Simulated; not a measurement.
The system is SiO2.

```
Si O
1.0
    -5.10850    3.97895    2.47825
     5.10850   -3.97895    2.47825
     5.10850    3.97895   -2.47825
Si O
4 8
Direct
  0.14340 0.89817 0.04157
  0.85660 0.10183 0.95843
  0.14340 0.60183 0.74523
  0.85660 0.39817 0.25477
  0.90569 0.90569 0.00000
  0.90569 0.40569 0.50000
  0.03390 0.70843 0.82547
  0.88296 0.20843 0.17453
  0.12464 0.73590 0.23008
  0.50582 0.89456 0.76992
  0.12464 0.39456 0.88874
  0.50582 0.23590 0.11126
```

| Item | Value |
| --- | --- |
| Program | unnamed code |
| Task | relaxation of cell and atoms |
| Functional | r2SCAN |
| Potentials or basis | built-in PAW |
| Cutoff | 500 eV (not typed: the program's choice for these potentials) |
| k mesh | 6 × 6 × 6 |
| Occupations | fermi-dirac, width 0.05 eV |
| Spin | no spin polarisation |

At the start: volume 16.79 Å³/atom.

Problem. How do energy, volume and symmetry change on relaxing?

Solution. It ends after 9 steps and the volume is 17.87 Å³/atom (+6.5 %); space group Ima2 (No. 46, to 0.05 Å).

The path:
```csv
step,energy change (eV),largest force (eV/Å),volume (Å³)
1,0.0000,0.3979,201.50
2,-0.0185,0.3240,201.76
3,-0.0783,0.1574,207.29
4,-0.1079,0.1062,213.00
5,-0.1120,0.0304,214.03
6,-0.1127,0.0190,214.25
7,-0.1127,0.0101,214.54
8,-0.1128,0.0004,214.50
9,-0.1157,0.0004,214.50
```

Final structure:
```
Si O
1.0
    -4.92047    4.27095    2.55171
     4.92047   -4.27095    2.55171
     4.92047    4.27095   -2.55171
Si O
4 8
Direct
  0.14972 0.90750 0.05799
  0.84951 0.09173 0.94201
  0.14972 0.59173 0.74222
  0.84951 0.40750 0.25778
  0.93798 0.93798 0.00000
  0.93798 0.43798 0.50000
  0.07669 0.72641 0.85028
  0.87612 0.22641 0.14972
  0.07726 0.73149 0.22780
  0.50369 0.84946 0.77220
  0.07726 0.34946 0.84577
  0.50369 0.23149 0.15423
```

Caveat: the plane-wave basis is chosen anew once the cell has moved, so the energies of steps on either side of that aren't comparable; the PAW data sets come from PBE, with cores solved anew for the run's functional, which leaves a small shift of forces and pressure.

Time and hardware: the r2SCAN cell relaxation behind this (12 atoms in its input) needed 3.3 min (wall time) on 4 threads of Arm Neoverse V2, with a peak memory of 1.3 GiB. Launch command: `dft run input.yaml --threads 4 --pin off --max-ram 11264MiB --backend cpu --events-out ev --progress --plain --runs-dir out`. The host was shared, so the time is rough. The program was a development build.
